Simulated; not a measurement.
# Co2N: the cost of one run

Program: an electronic-structure code. Level of theory: DFT PBE, scalar-relativistic, plane waves, PAW. These are calculated values, not measurements.

### Step 1. The starting structure

Symmetry: Pnnm, No. 58, orthorhombic system. The conventional cell has a = 4.286 Å, b = 4.538 Å, c = 2.826 Å, α = 90.00°, β = 90.00°, γ = 90.00°. Around Co (site symmetry m) lie 3 N at 1.87 to 1.90 Å. N (site symmetry 2/m) has 6 Co at 1.87 to 1.90 Å as nearest neighbours.

Structure file:

```xyz
6
Lattice="4.2865 0.0000 0.0000 0.0000 4.5383 0.0000 0.0000 0.0000 2.8265" Properties=species:S:1:pos:R:3 pbc="T T T"
Co    3.1211    3.0734    0.0000
Co    0.9778    3.7340    1.4132
Co    1.1654    1.4649    0.0000
Co    3.3086    0.8042    1.4132
N     0.0000    0.0000    0.0000
N     2.1432    2.2691    1.4132
```

This cell was relaxed beforehand with the same method: volume 9.16 Å³/atom, gap on the mesh none (metal).

### Step 2. The cell as listed, for comparison

input.yaml reads:

```yaml
crystal:
  lattice:
    - [4.3443, 0.0, 0.0]
    - [0.0, 4.6056, 0.0]
    - [0.0, 0.0, 2.8535]
  atoms:
    - { symbol: Co, position: [0.739, 0.675, 0.0] }
    - { symbol: Co, position: [0.239, 0.825, 0.5] }
    - { symbol: Co, position: [0.261, 0.325, 0.0] }
    - { symbol: Co, position: [0.761, 0.175, 0.5] }
    - { symbol: "N", position: [0.0, 0.0, 0.0] }
    - { symbol: "N", position: [0.5, 0.5, 0.5] }
basis:
  ecutwfc: 420
kpoints:
  mp_grid: { grid: [8, 8, 12] }
hamiltonian:
  xc: pbe
scf:
  occupations: { method: gaussian, width: 0.1 }
output:
  forces: true
  stress: true
  eigenvalues: true
  populations: true
```

What time and memory should one allow on 1 thread of an Arm CPU, shared host?

About 29 s, with a peak of 0.55 GiB.
